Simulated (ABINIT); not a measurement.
# AlGaN2 (P3m1) in ABINIT: relaxation of cell and atoms with PBEsol

Aim: the relaxation of cell and atoms of AlGaN2 with PBEsol.

Program: ABINIT 10.8.3 (patched build). These are calculated values, not measurements. Logs are shortened: lines on timing, memory, paths and dates and some standing lists are left out, and cuts for length are marked. The log counts tension as positive stress, the text compression.

**1. Starting point**

It takes space group P3m1 (No. 156, trigonal). Conventional cell: a = 3.145 Å, b = 3.145 Å, c = 5.097 Å, α = 90.00°, β = 90.00°, γ = 120.00°. Ga (site symmetry 3m) has 4 N at 1.93 to 1.96 Å as nearest neighbours. Al (site symmetry 3m) is surrounded by 4 N at 1.89 to 1.90 Å. N (site symmetry 3m) has 1 Al at 1.89 Å and 3 Ga at 1.93 Å as nearest neighbours. N (site symmetry 3m) has 3 Al at 1.90 Å and 1 Ga at 1.96 Å as nearest neighbours.

The cell comes from a database or a generator and needn't be the stable form of this composition.

**2. Relaxation of cell and atoms, PBEsol**

Input file run.abi:

```
# Pseudopotentials
pp_dirpath "./"
pseudos "Ga.GGA_PBE-JTH.xml, Al.GGA_PBE-JTH.xml, N.GGA_PBE-JTH.xml"

# Structure
acell 5.9437227819 5.9437227817 9.631733236
rprim
     1.0000000000     0.0000000000     0.0000000000
    -0.5000000000     0.8660254038     0.0000000000
     0.0000000000     0.0000000000     1.0000000000
ntypat 3
znucl 31 13 7
natom 4
typat 1 2 3 3
xred
     0.6666666667     0.3333333333     0.4971742100
     0.0000000000     0.0000000000     0.9992637700
     0.0000000000     0.0000000000     0.6281583900
     0.6666666667     0.3333333333     0.1118036400
chkprim 0
chksymtnons 0
tolsym 1.0e-6

# Plane-wave basis
ecut 26.0
pawecutdg 48.0
pawxcdev 0

# k points
kptopt 1
ngkpt 8 8 4
nshiftk 1
shiftk 0.0 0.0 0.0

# Exchange and correlation
ixc -116133

# Bands and occupations
nband 17
occopt 3
tsmear 0.05 eV

# SCF cycle
nstep 100
tolvrs 1.0e-9

# Output
iomode 3
prtwf 0
prtden 0
prteig 0
prtebands 0
enunit 2

# Relaxation
ionmov 2
ntime 60
tolmxf 5.0e-5
optcell 2
dilatmx 1.08
ecutsm 0.5
```

Potentials or basis: JTH PAW PBE v2.0.

Command:

```console
$ abinit run.abi > log 2>&1
```

run.abo:

```text
.Version 10.8.3 of ABINIT
 Symmetries : space group P3 m 1 (#156); Bravais hP (primitive hexag.)
================================================================================
 Values of the parameters that define the memory need of the present run
     intxc =       0    ionmov =       2      iscf =      17    lmnmax =      18
     lnmax =       6     mgfft =      48  mpssoang =       3    mqgrid =    3245
     natom =       4  nloc_mem =       2    nspden =       1   nspinor =       1
    nsppol =       1      nsym =       6    n1xccc =       1    ntypat =       3
    occopt =       3   xclevel =       2
       mpw =        2382          nfft =       43200          nkpt =          35
 PAW method is used; the additional fine FFT grid is defined by:
   mgfftf=        72    nfftf =    145800
================================================================================
================================================================================

--------------------------------------------------------------------------------
------------- Echo of variables that govern the present computation ------------
--------------------------------------------------------------------------------
 -outvars: echo values of preprocessed input variables --------
            acell      5.9437227819E+00  5.9437227817E+00  9.6317332360E+00 Bohr
              amu      6.97230000E+01  2.69815390E+01  1.40067400E+01
          chkprim           0
      chksymtnons           0
          dilatmx      1.08000000E+00
             ecut      2.60000000E+01 Hartree
           ecutsm      5.00000000E-01 Hartree
           enunit           2
           ionmov           2
              ixc     -116133
         kptrlatt        8    0    0      0    8    0      0    0    4
          kptrlen      3.85269329E+01
            natom           4
            nband          17
            ngfft          30      30      48
          ngfftdg          45      45      72
             nkpt          35
            nstep         100
             nsym           6
            ntime          60
           ntypat           3
           occopt           3
          optcell           2
        pawecutdg      4.80000000E+01 Hartree
         pawxcdev           0
           prtden           0
        prtebands           0
           prteig           0
            prtwf           0
            rprim      1.0000000000E+00  0.0000000000E+00  0.0000000000E+00
                      -5.0000000000E-01  8.6602540380E-01  0.0000000000E+00
                       0.0000000000E+00  0.0000000000E+00  1.0000000000E+00
          spgroup         156
           tolsym      1.00000000E-06
           tolvrs      1.00000000E-09
[... 921 lines left out ...]
 Eigenvalues (hartree) for nkpt=  35  k points:
 kpt#   1, nband= 17, wtk=  0.00391, kpt=  0.0000  0.0000  0.0000 (reduced coord)
  -0.33985   -0.29189   -0.24710   -0.24710   -0.23713   -0.23713   -0.20862   -0.00956
   0.19400    0.19400    0.23061    0.23458    0.23458    0.33648    0.43285    0.58681
   0.61643
      occupation numbers for kpt#   1
   2.00000    2.00000    2.00000    2.00000    2.00000    2.00000    2.00000    2.00000
   2.00000    2.00000    2.00000    2.00000    2.00000    0.00000    0.00000    0.00000
   0.00000
 prteigrs : prtvol=0 or 1, do not print more k-points.

 Fermi (or HOMO) energy (eV) =   7.84423   Average Vxc (eV)= -10.88144
 Eigenvalues (   eV  ) for nkpt=  35  k points:
 kpt#   1, nband= 17, wtk=  0.00391, kpt=  0.0000  0.0000  0.0000 (reduced coord)
  -9.24789   -7.94282   -6.72401   -6.72401   -6.45272   -6.45272   -5.67686   -0.26014
   5.27902    5.27902    6.27517    6.38320    6.38320    9.15597   11.77849   15.96793
  16.77393
 prteigrs : prtvol=0 or 1, do not print more k-points.

--- !EnergyTerms
iteration_state     : {dtset: 1, itime: 7, icycle: 1, }
comment             : Components of total free energy in Hartree
kinetic             :  1.78393527895364E+01
hartree             :  3.30753954946976E+01
xc                  : -8.12065975525305E+00
Ewald energy        : -6.18510721880578E+01
psp_core            :  2.29431194582935E+00
local_psp           : -8.74210051949261E+01
PAW spherical_terms :  2.89062527780491E+00
internal            : -1.01293051630369E+02
'-kT*entropy'       :  4.05651605776533E-16
total_energy        : -1.01293051630369E+02
total_energy_eV     : -2.75632435194806E+03
...

--- !EnergyTermsDC
iteration_state     : {dtset: 1, itime: 7, icycle: 1, }
comment             : '"Double-counting" decomposition of free energy'
band_energy         : -1.94917195459556E+00
Ewald energy        : -6.18510721880578E+01
psp_core            :  2.29431194582935E+00
xc_dc               : -3.15694669208294E+01
PAW spherical_terms : -8.21765029724969E+00
internal            : -1.01293049414903E+02
'-kT*entropy'       :  4.05651605776533E-16
total_energy_dc     : -1.01293049414903E+02
total_energy_dc_eV  : -2.75632429166217E+03
...

--- !EnergyTermsWithPAWCore
iteration_state     : {dtset: 1, itime: 7, icycle: 1, }
comment             : 'Components of total free energy, including PAW core contributions'
Total energy        : -2.29419128037963E+03
Total energy DC     : -2.29419127816417E+03
Total energy (eV)   : -6.24281250525719E+04
Total energy DC (eV): -6.24281249922861E+04
...

 rms coord change=  4.2520E-04   atom, delta coord (reduced):
     1        0.000000000000      0.000000000000     -0.000036134718
     2        0.000000000000      0.000000000000      0.000268472080
     3        0.000000000000      0.000000000000     -0.001133307726
     4        0.000000000000      0.000000000000      0.000900970364

 Cartesian components of stress tensor (hartree/bohr^3)
  sigma(1 1)= -2.27477521E-07  sigma(3 2)=  0.00000000E+00
  sigma(2 2)= -2.27477278E-07  sigma(3 1)=  0.00000000E+00
  sigma(3 3)=  6.27712667E-08  sigma(2 1)= -1.50389514E-13

-Cartesian components of stress tensor (GPa)         [Pressure=  3.8461E-03 GPa]
- sigma(1 1)= -6.69261973E-03  sigma(3 2)=  0.00000000E+00
- sigma(2 2)= -6.69261259E-03  sigma(3 1)=  0.00000000E+00
- sigma(3 3)=  1.84679443E-03  sigma(2 1)= -4.42461226E-09

== END DATASET(S) ==============================================================
================================================================================

 -outvars: echo values of variables after computation  --------
            acell      5.9556636917E+00  5.9556636916E+00  9.6481302523E+00 Bohr
           etotal     -1.0129304941E+02
            fcart     -2.2605752797E-29  3.9154312389E-29  3.9921848887E-05
                       2.4866328077E-28 -4.3069743628E-28 -1.0931415369E-05
                      -2.2605752797E-29  3.9154312389E-29 -1.1559298318E-05
                      -2.0345177517E-28  3.5238881150E-28 -1.7431135200E-05
            rprim      1.0000000000E+00  0.0000000000E+00  0.0000000000E+00
                      -4.9999999999E-01  8.6602540379E-01  0.0000000000E+00
                       0.0000000000E+00  0.0000000000E+00  1.0000000000E+00
           strten     -2.2747752095E-07 -2.2747727818E-07  6.2771266704E-08
                       0.0000000000E+00  0.0000000000E+00 -1.5038951382E-13
           xangst      1.5758007498E+00  9.0978898690E-01  2.5381735681E+00
                       1.5758008800E-10 -9.0978906227E-11  5.1031824827E+00
                       1.5758008800E-10 -9.0978906227E-11  3.2013208593E+00
                       1.5758007498E+00  9.0978898690E-01  5.7542135123E-01
             xred      6.6666666670E-01  3.3333333330E-01  4.9713807528E-01
                       3.3333336091E-11 -3.3333336091E-11  9.9953224208E-01
                       3.3333336091E-11 -3.3333336091E-11  6.2702508227E-01
                       6.6666666670E-01  3.3333333330E-01  1.1270461036E-01
 Calculation completed.
```

Wall time 6 min (1 thread of Arm Neoverse V1, shared host); peak memory 0.17 GiB.

Results:

```
Free energy                                           : -2756.3243 eV
Relaxed volume                                        : 10.98 Å³/atom
Relaxed cell                                          : a = 3.152 Å, b = 3.152 Å, c = 5.106 Å, α = 90.00°, β = 90.00°, γ = 120.00°
Space group after relaxing (to 0.05 Å)                : P3m1 (No. 156)
Energy gained by relaxing                             : 0.4 meV/atom
Ionic steps                                           : 7
Pressure after relaxing                               : 0.0 GPa
Band gap on the k mesh                                : 2.77 eV, direct
Valence electrons inside the program's atomic spheres : Ga 11.21; Al 0.88; N 2.57, 2.59
```

Forces in eV/Å, atoms in the order of the input:
```
Ga   0.000  0.000  0.002
Al   0.000  0.000 -0.001
N    0.000  0.000 -0.001
N    0.000  0.000 -0.001
```

The path:
| step | energy change (eV) | largest force (eV/Å) | pressure (GPa) | volume (Å³) |
| --- | --- | --- | --- | --- |
| 1 | 0.0000 | 0.1470 | 1.13 | 43.67 |
| 2 | -0.0011 | 0.1059 | 0.45 | 43.82 |
| 3 | -0.0015 | 0.0487 | -0.12 | 43.95 |
| 4 | -0.0015 | 0.0278 | -0.13 | 43.95 |
| 5 | -0.0016 | 0.0041 | -0.03 | 43.93 |
| 6 | -0.0016 | 0.0031 | 0.00 | 43.92 |
| 7 | -0.0016 | 0.0021 | 0.00 | 43.92 |

Final structure:
```yaml
crystal:
  lattice:
    - [3.15160, 0.00000, 0.00000]
    - [-1.57580, 2.72937, 0.00000]
    - [0.00000, 0.00000, 5.10557]
  atoms:
    - { symbol: Ga, position: [0.66667, 0.33333, 0.49714] }
    - { symbol: Al, position: [0.00000, 0.00000, 0.99953] }
    - { symbol: N, position: [0.00000, 0.00000, 0.62703] }
    - { symbol: N, position: [0.66667, 0.33333, 0.11270] }
```

Levels at points of the mesh, in eV from the valence-band top:
| k point | band 9 | band 10 | band 11 | band 12 | band 13 | band 14 | band 15 | band 16 | band 17 |
| --- | --- | --- | --- | --- | --- | --- | --- | --- | --- |
| (0.00, 0.00, 0.00) | -1.10 | -1.10 | -0.11 | 0.00 | 0.00 | 2.77 | 5.40 | 9.58 | 10.39 |
| (0.50, 0.00, 0.00) | -4.68 | -3.88 | -2.47 | -2.11 | -0.87 | 5.08 | 5.73 | 6.68 | 9.60 |
| (0.00, 0.00, 0.50) | -3.11 | -0.90 | -0.90 | -0.22 | -0.22 | 4.80 | 5.53 | 8.87 | 9.43 |
| (0.50, 0.00, 0.50) | -5.75 | -1.95 | -1.86 | -1.64 | -1.44 | 4.39 | 4.95 | 7.67 | 8.88 |

Caveat: the PAW data sets were made with another functional, which shifts forces and pressure a little. As with any semilocal functional, this PBEsol gap is likely too small.
